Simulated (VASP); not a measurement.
Runs of VASP 6.6.1 on InTe. The structure is cubic, space group Fm-3m (No. 225). The conventional cell has a = 6.159 Å, b = 6.159 Å, c = 6.159 Å, α = 90.00°, β = 90.00°, γ = 90.00°. In (site symmetry m-3m) is surrounded by 6 Te at 3.08 Å. Around Te (site symmetry m-3m) lie 6 In at 3.08 Å. 

```csv
cell,gap on the mesh (eV),pressure (GPa)
"Fm-3m, 29.2 Å³/atom",none,-0.1
"Fm-3m, 28.62 Å³/atom",none,(a)
"Fm-3m, 29.79 Å³/atom",none,-1.0
"Fm-3m, 24.25 Å³/atom",none,14.5
```

Alike in all rows: task single point; level PBEsol; potentials or basis VASP PAW PBE potentials, release 64 (In_d, Te); no spin polarisation; k mesh 10 × 10 × 10; cutoff (eV) 520; smearing gaussian 0.05 eV.

Question: Estimate the missing entries.

Answer: (a) 1.0.

Caveats: the PAW data sets were made with another functional, which shifts forces and pressure a little.

A k mesh can miss the band edges, and the runs leave out spin-orbit coupling on In, Te.

A gap of «none» marks a metal or a gap under the smearing width.

Run times: 4 timed runs behind this (PBEsol single point; inputs of 2 atoms) took 16 to 63 s of wall time each, on one MPI rank of Intel Xeon Platinum 8488C (Sapphire Rapids). Launch command: `mpirun -np 1 vasp_std > vasp.out`. The hosts were shared, so the times are rough.
